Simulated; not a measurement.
# GdSF

**What was measured.** A cell as deposited of tetragonal GdSF (space group P4/nmm), temperature not stated, from the Crystallography Open Database (2001), has a, c = 3.830, 6.853 Å and 16.75 Å³/atom.

Computed with an electronic-structure code (plane waves, PAW, 500 eV cutoff): r²SCAN, scalar-relativistic, collinear spin, 6×6×4 k-mesh, Gaussian smearing of 0.05 eV. The datasets are the program's generated set soft_2.

```
Gd S F
1.0
     3.83505    0.00000    0.00000
     0.00000    3.83505    0.00000
     0.00000    0.00000    6.86123
Gd S F
2 2 2
Cartesian
  1.9175 0.0000 1.5687
  0.0000 1.9175 5.2925
  1.9175 0.0000 4.4366
  0.0000 1.9175 2.4247
  0.0000 0.0000 0.0000
  1.9175 1.9175 0.0000
```

The chain of runs began from a cell as deposited in COD, expanded in volume.

Magnetic state: ferromagnetic, site spin moments Gd 6.92 μB.

The cell above was scaled in volume, and shape and atoms were relaxed at each volume within its symmetry. Energies are counted from the cell above.

The cell is relaxed to zero pressure at this level.

| V (Å³/atom) | ΔE (meV/atom) | P (GPa) | gap on the mesh (eV) | largest moment (μB) |
| --- | --- | --- | --- | --- |
| 16.15 | 10.0 | 5.0 | 1.32 | 6.91 |
| 16.48 | 2.4 | 2.3 | 1.38 | 6.92 |
| 16.82 | 0.0 | 0.0 | 1.44 | 6.92 |
| 17.16 | 2.3 | -2.1 | 1.50 | 6.93 |
| 17.49 | 8.7 | -4.0 | 1.54 | 6.93 |
| 18.00 | 25.4 | -6.5 | 1.61 | 6.94 |

Q: What do the points give for the equilibrium volume, the bulk modulus and its pressure derivative (third-order Birch–Murnaghan)?

A: V0 = 16.82 Å³/atom, B0 = 111 GPa, B0′ = 4.3.

B0·V0 = 111.2 GPa × 16.82 Å³ = 11.68 eV/atom sets the scale: near the minimum ΔE ≈ ½ B0 V0 x², with x = V/V0 − 1, and a pressure of 1.1 GPa squeezes the volume by about 1 %. At the ends of the curve: x = −4.0 % predicts 9.3 meV/atom and the run gives 10.0; x = +7.0 % predicts 28.6 meV/atom and the run gives 25.4. The curve is steeper than the parabola on the compressed side and flatter on the expanded side: the bulk modulus rises with pressure.

**Comparison.** The computed cell (3.835, 6.861 Å, 16.82 Å³/atom) differs from the database's by +0.4 % in volume, about +0.1 % in length. Agreement this close is partly luck: the calculation is for a static lattice, the crystal has zero-point motion and thermal expansion, roughly 0.7 to 1.7 % in volume at 300 K (room temperature assumed) by Grüneisen's rule, γ·3k_BT/(B0·V0) with γ of 1 to 2.5.

Semilocal functionals without a U place occupied f levels too high and empty ones too low, so gaps that touch them come out too small. Scalar-relativistic only: spin–orbit splittings of the heavy atoms' levels are missing. The run wasn't fully tested for a lower electronic state. Site moments are of spin, integrated over atomic spheres.

Time and hardware: 6 of the runs behind this (inputs of 6 atoms) took 33 to 45 s of wall time each (median 39 s), on 4 threads of Intel Xeon Platinum 8488C (Sapphire Rapids). Launch command: `dft run input.yaml --threads 4 --pin off --max-ram 8192MiB --backend cpu --events-out ev --progress --plain --runs-dir out`. The hosts were shared, so the times are rough. The program was a development build.
